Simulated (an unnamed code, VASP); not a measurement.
**BaO2 in VASP and in the unnamed code**

INCAR

```
ALGO = Fast
EDIFF = 1E-6
ENCUT = 520
GGA = PS
ISIF = 2
ISMEAR = 0
LASPH = True
LCHARG = False
LREAL = False
LWAVE = False
NBANDS = 18
NELM = 100
PREC = Accurate
SIGMA = 0.1
```

The input KPOINTS:

```
k-points
0
Gamma
  6 6 6
```

POSCAR

```
BaO2
1.0
   -1.9008000000      1.9008000000      3.3893000000
    1.9008000000     -1.9008000000      3.3893000000
    1.9008000000      1.9008000000     -3.3893000000
Ba O
1 2
Direct
    0.0000000000      0.0000000000      0.0000000000
    0.3907000000      0.3907000000      0.0000000000
    0.6093000000      0.6093000000      0.0000000000
```

Input for the unnamed code:

```yaml
crystal:
  lattice:
    - [-1.9008, 1.9008, 3.3893]
    - [1.9008, -1.9008, 3.3893]
    - [1.9008, 1.9008, -3.3893]
  atoms:
    - { symbol: Ba, position: [0.0, 0.0, 0.0] }
    - { symbol: O, position: [0.3907, 0.3907, 0.0] }
    - { symbol: O, position: [0.6093, 0.6093, 0.0] }
basis:
  ecutwfc: 420
kpoints:
  mp_grid: { grid: [6, 6, 6] }
hamiltonian:
  xc: pbesol
scf:
  occupations: { method: gaussian, width: 0.1 }
output:
  forces: true
  stress: true
  eigenvalues: true
```

Alike in both runs: task single point; functional PBEsol; k mesh 6 × 6 × 6; occupations gaussian, width 0.1 eV; no spin polarisation.

|  | VASP | unnamed code |
| --- | --- | --- |
| version | VASP 6.6.1 | unnamed code |
| potentials or method | VASP PAW PBE potentials, release 64 (Ba_sv, O) | scalar-relativistic, plane waves, PAW |
| plane-wave cutoff (eV) | 520 | 420 |
| valence electrons in the cell | 22 | 22 |

VASP gave:

| Property | Result |
| --- | --- |
| gap on the k mesh at the Fermi level (eV) | 1.99 |
| least direct gap on the mesh (eV) | 1.99 |
| pressure (GPa) | 0.6 |
| largest component of the traceless stress (GPa) | 0.32 |
| rms of the force components (eV/Å) | 0.016 |

Which values does the unnamed code return?

gap on the k mesh at the Fermi level (eV): 2.10; least direct gap on the mesh (eV): 2.10; pressure (GPa): -1.8; largest component of the traceless stress (GPa): 0.36; rms of the force components (eV/Å): 0.125.

Atom by atom the forces differ by 0.109 eV/Å (rms over components). With one functional, cell and mesh, what is left measures potentials, basis and numerics.

Caveats: the PAW data sets were made with another functional, which shifts forces and pressure a little (VASP); spin-orbit coupling is left out, which moves the levels of the heavy elements. Expect the measured gap to be larger: semilocal functionals such as PBEsol lack the derivative discontinuity. A k mesh can miss the band edges.

Run times:

- unnamed code: 2.4 s of wall time on 1 thread of an Arm Neoverse V1, started by `dft run input.yaml --threads 1 --pin off --max-ram 2560MiB --backend cpu --events-out ev --progress --plain --runs-dir out`.

Each run was timed once on a shared host, so it is rough. A run may also have computed things that aren't shown. The unnamed code was a development build. These times show the scale of the cost.
